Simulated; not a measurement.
**What spin–orbit coupling does to the bands of RbCl**

```
Rb Cl
1.0
     3.74200    0.00000    0.00000
     0.00000    3.74200    0.00000
     0.00000    0.00000    3.74200
Rb Cl
1 1
Direct
  0.00000 0.00000 0.00000
  0.50000 0.50000 0.50000
```

Atom numbers follow the list: Rb1, Cl2.

The conventional cell has a = 3.742 Å, b = 3.742 Å, c = 3.742 Å, α = 90.00°, β = 90.00°, γ = 90.00°. Rb (atom 1) has 8 Cl at 3.24 Å as nearest neighbours. Cl (atom 2) is surrounded by 8 Rb at 3.24 Å.

The cell comes from COD entry 1011313, which wasn't checked; take it as a given geometry.

All numbers are computed: DFT, PBE, all-electron LAPW, scalar-relativistic; DFT, PBE, all-electron LAPW, Dirac equation with spin-orbit coupling.

Settings: a Γ-centred 7×7×7 k mesh, Fermi–Dirac smearing of 0.02 eV, basis error target 0.25 meV/atom, no spin polarisation.

Levels between -4 and 3 eV, each run counted from its own valence-band top. Scalar levels are listed once for both spins; with the coupling every spinor state is counted. Levels near the edges of the range can cross them.

At Γ (0.000, 0.000, 0.000) the scalar-relativistic levels are -0.06 (×3). What are they with spin–orbit coupling?

-0.17 (×2), -0.01 (×4).

At R (0.500, 0.500, 0.500) the scalar-relativistic levels are -1.59 (×3). What are they with spin–orbit coupling?

-1.66 (×2), -1.56 (×4).

At X (0.000, 0.500, 0.000) the scalar-relativistic levels are -1.87, -0.28 (×2). What are they with spin–orbit coupling?

-1.88 (×2), -0.32 (×2), -0.24 (×2).

Without the coupling the gap is 5.75 eV, indirect from M (0.5, 0.5, 0) to Γ (the direct gap is only 0.06 eV larger). And with it?

5.75 eV.

Time and hardware: of two timed runs behind this (inputs of 2 atoms), the shorter took 7.9 s of wall time and the longer 26 s, on one thread of Intel Xeon 6975P-C (Granite Rapids), where recorded. Launch command of the longer: `dft run input.yaml --threads 1 --pin off --max-ram 2048MiB --backend cpu --events-out ev --progress --plain --runs-dir out`. Some hosts were shared, so the times are rough. The program was a development build.
